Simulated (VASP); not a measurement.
Runs of VASP 6.6.1 on AlP. It takes space group F-43m (No. 216, cubic). The conventional cell has a = 5.451 Å, b = 5.451 Å, c = 5.451 Å, α = 90.00°, β = 90.00°, γ = 90.00°. P (site symmetry -43m) has 4 Al at 2.36 Å as nearest neighbours. Al (site symmetry -43m) is surrounded by 4 P at 2.36 Å. 

```csv
task,level,potentials or basis,cell,k mesh,cutoff (eV),smearing,grid for exact exchange (PRECFOCK),screening parameter,mesh quality,gap on the mesh (eV),pressure (GPa),largest force (eV/Å)
band structure,vdW-DF,"VASP PAW PBE potentials, release 64 (P, Al)",cell strained at random at fixed volume,8 × 8 × 8,520,fermi-dirac 0.05 eV,-,-,not flagged,1.73,-,-
single point,LDA,"VASP PAW LDA potentials, release 64 (P, Al)",as given,8 × 8 × 8,500,gaussian 0.02 eV,-,-,not flagged,1.43,-0.8,-
density of states,HSE06+D4,"VASP PAW PBE potentials, release 64 (P, Al)",as given,4 × 4 × 4,520,tetrahedron,Fast,0.2 1/A,coarse,2.29,(a),-
electron localisation function,AM05+D4,"VASP PAW PBE potentials, release 64 (P_h, Al)",cell strained at random at fixed volume,8 × 8 × 8,900,gaussian 0.05 eV,-,-,not flagged,1.34,0.0,0.34
core levels,PBEsol,"VASP PAW PBE potentials, release 64 (P, Al)","atoms moved at random, drawn with an rms of 0.15 Å",8 × 8 × 8,520,gaussian 0.05 eV,-,-,not flagged,0.80,2.3,1.80
```

Alike in all rows: no spin polarisation.

Task: Estimate the missing entries.

Result: (a) -1.0.

Caveats: some runs use coarse meshes; the PAW data sets were made with another functional, which shifts forces and pressure a little (some runs).

A k mesh can miss the band edges.

Runs at the PBE level aren't shown here.

Cost: 5 timed runs behind this (inputs of 2 atoms) took 8.9 s to 2.8 min of wall time each (median 80 s), on one MPI rank of Intel Xeon Platinum 8488C (Sapphire Rapids). Of these: LDA single point, 8.9 s; vdW-DF band structure, 2.7 min. Launch command: `mpirun -np 1 vasp_std > vasp.out`. This isn't a like-for-like benchmark. The hosts were shared with other jobs, which can slow a run.
